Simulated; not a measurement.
# What is wrong with this input? (Ni₃Ge)

Intended: Ni₃Ge, PBEsol, plane waves and PAW. The input:

```yaml
crystal:
  lattice:
    - [6.671367249, 0.0, 0.0]
    - [0.0, 6.671367249, 0.0]
    - [0.0, 0.0, 6.671367249]
  atoms:
    - { symbol: Ni, position: [0.5, 0.0, 0.5] }
    - { symbol: Ni, position: [0.0, 0.5, 0.5] }
    - { symbol: Ni, position: [0.5, 0.5, 0.0] }
    - { symbol: Ge, position: [0.0, 0.0, 0.0] }
basis:
  ecutwfc: 420
kpoints:
  mp_grid: { grid: [4, 4, 4] }
hamiltonian:
  xc: pbesol
scf:
  occupations: { method: gaussian, width: 0.1 }
  max_iter: 95
output:
  forces: true
  stress: true
  eigenvalues: true
```

Command:

```bash
dft run input.yaml --threads 1 --pin off --max-ram 2560MiB --backend cpu --events-out ev --progress --plain --runs-dir out
```

From the log (HF is the Harris–Foulkes energy, dr2 the density residual in eV):

```text
Pseudopotential: Ge, paw, valence charge 14, recommended cutoff 420 eV (normal)
Crystal: 4 atoms, lattice volume = 296.923 Å³
Basis set: ecut = 420 eV, 5743 PW (Γ), exchange–correlation on 90×90×90 points (8 copies of the dense FFT grid, shifted against one another)
Bands: 41, of which v1, the nominal top of the filled ones, is band 34 counted from 1 (33 counted from 0)
Symmetry: 48 space group operations
Space group: Pm-3m (ITA 221), of the structure as read, at distance tolerance 6.7e-5 Å
k-points: 10 of 64
PAW frozen core: Ni, regenerated for the run's functional, and the local potential with it (the file was generated under x = pbe(κ = 0.804, μ = 0.2195), c = pbe(β = 0.0667))
PAW frozen core: Ge, regenerated for the run's functional, and the local potential with it (the file was generated under x = pbe(κ = 0.804, μ = 0.2195), c = pbe(β = 0.0667))
Initial density: superposition of atomic densities, corrected by the library's trained network
SCF iter   1: HF=-21649.280065 eV  Δρ=3.11e-2  dr2=4.32e0
SCF iter   2: HF=-21649.087732 eV  Δρ=3.71e-2  dr2=2.80e0
SCF iter   3: HF=-21649.070017 eV  Δρ=1.47e-2  dr2=7.20e-1
SCF iter   4: HF=-21649.121783 eV  Δρ=4.77e-3  dr2=1.15e-1
   ...
SCF iter  11: HF=-21649.130368 eV  Δρ=1.25e-5  dr2=2.07e-7
SCF iter  12: HF=-21649.130368 eV  Δρ=1.82e-5  dr2=3.53e-7
SCF iter  13: F=-21649.130368 eV  HF=-21649.130368 eV  Δρ=3.56e-6  dr2=2.52e-8
SCF 1 converged in 13 iterations: F = -21649.130368 eV  dr2 = 2.52e-8
SCF converged after 13 iterations
Free energy (F): -21649.130368 eV
E sigma→0 (E₀):  -21649.012154 eV
Entropy (-TS):   -0.236429 eV (-59.107 meV/atom)
Fermi energy:    -0.905183 eV
--- Forces (eV/Å), atoms counted from 1 ---
  atom   1  Ni     0.00000000    -0.00000000    -0.00000000
  atom   2  Ni     0.00000000     0.00000000    -0.00000000
  atom   3  Ni     0.00000000     0.00000000    -0.00000000
  atom   4  Ge    -0.00000000    -0.00000000    -0.00000000
--- Stress (GPa, compression-positive) ---
       -3.383732       0.000000       0.000000
        0.000000      -3.383732       0.000000
        0.000000       0.000000      -3.383732
  P = ⅓ Tr σ = -3.3837 GPa (-33.837 kbar)
```

**Question.** The run converged, but its numbers aren't those of the intended crystal and state. Why?

**Answer.** The fault is lattice vectors in bohr read as angstrom. Every length is 1.89 times too long, so the atoms are nearly free. The cure is the vectors in angstrom.

Mended input, as a difference (which also takes the mesh and iteration limit of the reference run):

```diff
 crystal:
   lattice:
-    - [6.671367249, 0.0, 0.0]
-    - [0.0, 6.671367249, 0.0]
-    - [0.0, 0.0, 6.671367249]
+    - [3.5303341067, 0.0, 0.0]
+    - [0.0, 3.5303341067, 0.0]
+    - [0.0, 0.0, 3.5303341067]
 kpoints:
-  mp_grid: { grid: [4, 4, 4] }
+  mp_grid: { grid: [12, 12, 12] }
 scf:
-  max_iter: 95
```

With the mended input the run converges and gives a pressure of -0.99 GPa, no gap. The faulty run's energy lay 5.19 eV per atom higher.

The mended run took 21 s on 1 thread of Intel(R) Xeon(R) Processor @ 2.50GHz (Skylake/Cascade Lake), on a shared host, peak memory 0.43 GiB.